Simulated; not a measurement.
Runs of the program on Os. It takes space group P6_3/mmc (No. 194, hexagonal). The conventional cell has a = 2.734 Å, b = 2.734 Å, c = 4.320 Å, α = 90.00°, β = 90.00°, γ = 120.00°. Os (site symmetry -6m2) has 12 Os at 2.68 to 2.73 Å as nearest neighbours.

```csv
level,pressure (GPa)
LDA,-8.6
PBE,(a)
r2SCAN,1.1
PBEsol,-2.7
```

Alike in all rows: task band structure; potentials or basis all-electron LAPW, scalar-relativistic; no spin polarisation; cell as given; k mesh 11 × 11 × 6; cutoff (eV) 295; smearing fermi-dirac 0.05 eV; basis error allowed 0.001 eV/atom.

Question: Fill in the values left out.

Answer: (a) 8.8.

Timing: 4 timed runs behind this (inputs of 2 atoms) took 30 to 37 s of wall time each, on one thread of Arm Neoverse V2. The hosts were shared, so the times are rough. The program was a development build.
